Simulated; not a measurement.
YOF (R-3m): the band gap by level of theory

All numbers come from a plane-wave code. Calculated for a static, non-magnetic cell.

The cell is a 6-atom cell of YOF (R-3m) from a materials database; cell and atoms were relaxed with r2SCAN. Space group R-3m (No. 166), trigonal; conventional cell a = 3.797 Å, c = 18.903 Å, 13.11 Å³ an atom. Around Y lie 4 O at 2.26–2.27 Å and 4 F at 2.42–2.43 Å; around O lie 4 Y at 2.26–2.27 Å; around F lie 4 Y at 2.42–2.43 Å.

```
Y O F
1.0
     1.89830    1.09598    6.30093
    -1.89830    1.09598    6.30093
     0.00000   -2.19197    6.30093
Y O F
2 2 2
Cartesian
  0.0000 0.0000 14.0170
  0.0000 0.0000 4.8858
  0.0000 0.0000 11.7436
  0.0000 0.0000 7.1592
  0.0000 0.0000 2.4660
  0.0000 0.0000 16.4368
```

Relaxed lattice by functional, symmetry kept:

| functional | k mesh | a (Å) | c (Å) | volume (Å³/atom) |
| --- | --- | --- | --- | --- |
| PBE | 8×8×8 | 3.820 | 19.108 | 13.41 |
| r2SCAN | 8×8×8 | 3.797 | 18.903 | 13.11 |
| PBEsol | 8×8×8 | 3.774 | 18.820 | 12.90 |

Band edges at fixed r2SCAN geometry:
```json
{"level": "PBE+SOC", "k mesh": "8×8×8", "gap (eV)": "5.02", "kind": "indirect", "edges": "(-0.042, 0.286, -3/8) → (-0.010, 0.328, -0.344)", "least direct gap (eV)": "5.02", "rough cost": "110 core-seconds"}
{"level": "r2SCAN", "k mesh": "8×8×8", "gap (eV)": "5.49", "kind": "indirect", "edges": "(-0.042, 0.286, -3/8) → (-0.010, 0.328, -0.344)", "least direct gap (eV)": "5.49", "rough cost": "26 core-seconds"}
{"level": "HSE06", "k mesh": "4×4×4", "gap (eV)": "6.64", "kind": "indirect", "edges": "(-0.042, 0.286, -3/8) → (-0.010, 0.328, -0.344)", "least direct gap (eV)": "6.64", "rough cost": "4 core-minutes"}
{"level": "PBE0", "k mesh": "4×4×4", "gap (eV)": "7.40", "kind": "indirect", "edges": "(-0.042, 0.286, -3/8) → (-0.010, 0.328, -0.344)", "least direct gap (eV)": "7.40", "rough cost": "3 core-minutes"}
```
Wave cutoffs: 420 eV, 500 eV (r2SCAN).
Points off the special ones are mesh points or PBE's searched band edges, reused at the other levels. PBE's own run along the path (5.02 eV) came before the search for the edges and missed one, so it isn't listed.
Costs come from shared machines and give only the order. The runs had 4 threads of Arm Neoverse V2 (shared host).

With HSE06 the valence top lies at k = (-0.042, 0.286, -3/8) and the conduction bottom at k = (-0.010, 0.328, -0.344), 6.642 eV higher; the smallest vertical gap, at k = (-0.010, 0.328, -0.344), is 6.643 eV. Least and direct gap differ so little that the kind isn't settled.

Direct and least gap lie within 0.04 eV at some levels, so the kind of gap isn't settled.

r2SCAN (ground state on 6×6×6): ε∞: 3.31 along x and y, 3.09 along z. Born charges, averaged over directions: Y +3.67, O -2.24, F -1.44 e.

Only the levels marked +SOC include spin-orbit coupling.

Coordinates of k points refer to the reciprocal vectors of the primitive cell of the runs.

The meshes of the hybrids are coarse, so their gaps aren't converged to the digits shown.
